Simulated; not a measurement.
Runs of the program on SnS. It takes space group Fm-3m (No. 225, cubic). Conventional cell: a = 5.800 Å, b = 5.800 Å, c = 5.800 Å, α = 90.00°, β = 90.00°, γ = 90.00°. Sn (site symmetry m-3m) has 6 S at 2.90 Å as nearest neighbours. Around S (site symmetry m-3m) lie 6 Sn at 2.90 Å. Measurements of this composition are mostly on another form, of space group No. 62.

| task | level | potentials or basis | k mesh | cutoff (eV) | basis error allowed | mesh quality | gap on the mesh (eV) | pressure (GPa) |
| --- | --- | --- | --- | --- | --- | --- | --- | --- |
| single point | PBE0 | all-electron PAW datasets made for the crystal | 6 × 6 × 6 | 290 | - | not flagged | (b) | -0.1 |
| band structure | r2SCAN | all-electron LAPW, scalar-relativistic | 8 × 8 × 8 | 181 | 0.001 eV/atom | not flagged | - | (a) |
| single point | HSE06 | all-electron PAW datasets made for the crystal | 4 × 4 × 4 | 290 | - | coarse | 0.54 | -1.6 |
| single point | HSE06 | all-electron PAW datasets made for the crystal | 6 × 6 × 6 | 290 | - | not flagged | 0.45 | -0.2 |
| band structure | LDA | all-electron LAPW, scalar-relativistic | 8 × 8 × 8 | 182 | 0.001 eV/atom | not flagged | - | (c) |
| band structure | PBEsol | all-electron LAPW, scalar-relativistic | 8 × 8 × 8 | 181 | 0.001 eV/atom | not flagged | - | -1.8 |
| single point | PBE0 | all-electron PAW datasets made for the crystal | 4 × 4 × 4 | 290 | - | coarse | 0.97 | -1.6 |

Alike in all rows: no spin polarisation; cell as given; smearing fermi-dirac 0.05 eV.

Task: Fill in the values left out.

Result: (a) 0.2; (b) 0.67; (c) -3.4.

Caveats: some runs use coarse meshes; spin-orbit coupling is left out, which moves the levels of the heavy elements.

A k mesh can miss the band edges, and the runs leave out spin-orbit coupling on Sn.

The runs don't all hold the same shells in valence.

Runs at the PBE level aren't shown here.

Wall-clock times with 2 atoms in the input: LDA band structure, 8.5 s; PBEsol band structure, 8.7 s; r2SCAN band structure, 10 s; HSE06 single point (2 runs), 25 s to 1.9 min each; PBE0 single point (2 runs), 24 s to 2 min each. They ran on one thread of Arm Neoverse V2. Launch command: `dft run input.yaml --threads 1 --pin off --max-ram 3072MiB --backend cpu --events-out ev --progress --plain --runs-dir out`. The times give a sense of scale, and aren't a controlled comparison. The hosts were shared, and the program was a development build.
